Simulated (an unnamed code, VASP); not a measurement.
## One calculation of MgO2, two programs

The input INCAR:

```
PREC = Accurate
ENCUT = 520
EDIFF = 1E-6
ISMEAR = 0
SIGMA = 0.011
LREAL = False
LASPH = True
NELM = 60
ALGO = Normal
ISIF = 2
LWAVE = False
LCHARG = False
GGA = PE
NBANDS = 40
```

KPOINTS

```
regular mesh
0
Gamma
  6 6 6
```

The input POSCAR:

```
MgO2
1.0
    4.8286124700      0.0000000000      0.0000000000
    0.0000000000      4.8286124700      0.0000000000
    0.0000000000      0.0000000000      4.8286124700
Mg O
4 8
Direct
    0.0000000000      0.0000000000      0.0000000000
    0.5000000000      0.0000000000      0.5000000000
    0.5000000000      0.5000000000      0.0000000000
    0.0000000000      0.5000000000      0.5000000000
    0.5894244400      0.9105755600      0.0894244400
    0.9105755600      0.0894244400      0.5894244400
    0.0894244400      0.5894244400      0.9105755600
    0.4105755600      0.4105755600      0.4105755600
    0.5894244400      0.5894244400      0.5894244400
    0.9105755600      0.4105755600      0.0894244400
    0.0894244400      0.9105755600      0.4105755600
    0.4105755600      0.0894244400      0.9105755600
```

input.yaml

```yaml
crystal:
  lattice:
    - [4.82861247, 0.0, 0.0]
    - [0.0, 4.82861247, 0.0]
    - [0.0, 0.0, 4.82861247]
  atoms:
    - { symbol: Mg, position: [0.0, 0.0, 0.0] }
    - { symbol: Mg, position: [0.5, 0.0, 0.5] }
    - { symbol: Mg, position: [0.5, 0.5, 0.0] }
    - { symbol: Mg, position: [0.0, 0.5, 0.5] }
    - { symbol: O, position: [0.58942444, 0.91057556, 0.08942444] }
    - { symbol: O, position: [0.91057556, 0.08942444, 0.58942444] }
    - { symbol: O, position: [0.08942444, 0.58942444, 0.91057556] }
    - { symbol: O, position: [0.41057556, 0.41057556, 0.41057556] }
    - { symbol: O, position: [0.58942444, 0.58942444, 0.58942444] }
    - { symbol: O, position: [0.91057556, 0.41057556, 0.08942444] }
    - { symbol: O, position: [0.08942444, 0.91057556, 0.41057556] }
    - { symbol: O, position: [0.41057556, 0.08942444, 0.91057556] }
hamiltonian:
  xc: pbe
  pseudopotentials: { kind: paw }
kpoints:
  mp_grid: { grid: [6, 6, 6] }
scf:
  occupations: { method: gaussian, width: 0.011 }
output:
  forces: true
  stress: true
  eigenvalues: true
```

The cell is a database's computed one.

Alike in both runs: task single point; functional PBE; k mesh 6 × 6 × 6; occupations gaussian, width 0.011 eV; no spin polarisation.

|  | VASP | unnamed code |
| --- | --- | --- |
| version | VASP 6.6.1 | unnamed code |
| potentials or method | VASP PAW PBE potentials, release 64 (Mg, O) | unnamed-code PAW |
| plane-wave cutoff (eV) | 520 | 420 |
| valence electrons in the cell | 56 | 88 |

VASP gave:

```
gap on the k mesh at the Fermi level (eV) : 3.95
least direct gap on the mesh (eV)         : 4.08
pressure (GPa)                            : 5.3
rms of the force components (eV/Å)        : 0.041
```

**Question.** Which values does the unnamed code return?

**Answer.** gap on the k mesh at the Fermi level (eV): 3.98; least direct gap on the mesh (eV): 4.11; pressure (GPa): 5.6; rms of the force components (eV/Å): 0.038.

Atom by atom the forces differ by 0.079 eV/Å (rms over components). The functional is the same, so the differences come from potentials, cutoffs and numerics. The two sets of potentials don't hold the same shells in valence.

Caveats: the pressure holds a Pulay correction of +0.9 GPa for the finite cutoff (unnamed code). A k mesh can miss the band edges.

How long it took:

|  | VASP | unnamed code |
| --- | --- | --- |
| wall time | not given | 0.68 s |
| run on | 1 core | 4 threads |
| processor | AMD EPYC 7R43 (Zen 3) | AMD EPYC 9R45 (Zen 5) |
| launch command | `mpirun -np 1 vasp_std > vasp.out` | `dft run input.yaml --threads 4 --pin off --max-ram 11264MiB --backend cpu --events-out ev --progress --plain --runs-dir out` |

Each run was timed once on a host shared with other jobs, which can slow it. A run may also have computed things that aren't shown. The unnamed code was a development build. These times show the scale of the cost.
